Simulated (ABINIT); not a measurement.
Runs of ABINIT 10.8.3 (patched build) on CeSb. Symmetry: Fm-3m, No. 225, cubic system. The conventional cell has a = 6.399 Å, b = 6.399 Å, c = 6.399 Å, α = 90.00°, β = 90.00°, γ = 90.00°. Ce (site symmetry m-3m) is surrounded by 6 Sb at 3.20 Å. Sb (site symmetry m-3m) has 6 Ce at 3.20 Å as nearest neighbours. 

```tsv
level	potentials or basis	k mesh	cutoff (eV)	fine-grid cutoff	mesh quality	gap on the mesh (eV)	pressure (GPa)	moment (μB)
PBEsol	JTH PAW PBE v2.0	4 × 4 × 4	544	1088.46 eV	coarse	none	(b)	0.78
LDA	JTH PAW LDA v2.0	6 × 6 × 6	680	1278.94 eV	not flagged	none	-5.1	0.00
LDA	JTH PAW LDA v2.0	3 × 3 × 3	680	1278.94 eV	coarse	none	-5.5	0.00
PBEsol	JTH PAW PBE v2.0	3 × 3 × 3	544	1088.46 eV	coarse	none	(a)	0.56
LDA	JTH PAW LDA v2.0	4 × 4 × 4	680	1278.94 eV	coarse	none	-5.1	0.00
```

Alike in all rows: task single point; spin collinear, ferromagnetic start; cell as given; smearing fermi-dirac 0.05 eV.

Fill in the values left out.

(a) -3.9; (b) -3.3.

Caveats: some runs use coarse meshes; the magnetic or orbital state may not be the lowest; small starting moments can end in a higher magnetic state in this program; spin-orbit coupling is left out, which moves the levels of the heavy elements; without U or exact exchange the f levels are misplaced, which can close gaps and shift moments and volumes; the PAW data sets were made with another functional, which shifts forces and pressure a little (some runs).

A k mesh can miss the band edges, and the runs leave out spin-orbit coupling on Ce, Sb.

A gap of «none» marks a metal or a gap under the smearing width.

Runs at the PBE level aren't shown here.

Wall-clock times with 2 atoms in the input: PBEsol single point (2 runs), 81 s to 2 min each; LDA single point (3 runs), 62 s to 4.2 min each. They ran on one thread of Arm Neoverse V1. Launch command: `abinit run.abi > log 2>&1`. This isn't a like-for-like benchmark. The hosts were shared with other jobs.
